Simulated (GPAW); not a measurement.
Here is a GPAW 26.7.0 calculation.

Contents of run.py:

```python
from ase.dft.bandgap import bandgap
from ase.io import read, write
from ase.units import GPa
from gpaw import GPAW, PW

atoms = read('POSCAR')
atoms.set_initial_magnetic_moments([0.0, 4.0])

calc = GPAW(mode=PW(600),
            xc='LDA',
            kpts={'size': (9, 9, 9), 'gamma': True},
            occupations={'name': 'fermi-dirac', 'width': 0.05},
            setups={'Pd': ':d,1.0'},
            nbands=29,
            convergence={'density': 1e-05, 'energy': 1e-05},
            maxiter=150,
            txt='gpaw.txt')
atoms.calc = calc
energy = atoms.get_potential_energy()
forces = atoms.get_forces()
stress = atoms.get_stress()
calc.write('gs.gpw')
write('result.traj', atoms)
print(f'Energy: {energy:.6f} eV')
print('Forces (eV/A):')
print(forces.round(4))
print('Stress (GPa):', (stress / GPa).round(3))
print('Moments:', calc.get_magnetic_moments().round(3))
print('Fermi level:', round(calc.get_fermi_level(), 4), 'eV')
print(f'Gap: {bandgap(calc)[0]:.4f} eV, direct: {bandgap(calc, direct=True)[0]:.4f} eV')
```

Contents of POSCAR:

```
MnPd
1.0
    3.1101250800      0.0000000000      0.0000000000
    0.0000000000      3.1101250800      0.0000000000
    0.0000000000      0.0000000000      3.1101250800
Pd Mn
1 1
Direct
    0.5000000000      0.5000000000      0.5000000000
    0.0000000000      0.0000000000      0.0000000000
```

Potentials or basis: the program's PAW data sets (release 1.2.1) made for this functional, pw.

Command:

```sh
$ OMP_NUM_THREADS=1 python run.py
```

Problem. Predict the site moments.

Solution. Pd +0.35; Mn +3.72 μB.

Problem. What does it give for the band gap on the k mesh?

Solution. None (metal or under the smearing width).

Problem. What does it give for the pressure?

Solution. -11.6 GPa.

Caveat: the U is typed as a test and isn't derived for this compound. The state reached can hang on the start; a lower one may exist.

The LDA+U single point behind this (2 atoms in its input) took 45 s of wall time on one thread of Arm Neoverse V2. The host was shared with other jobs, which can slow a run.
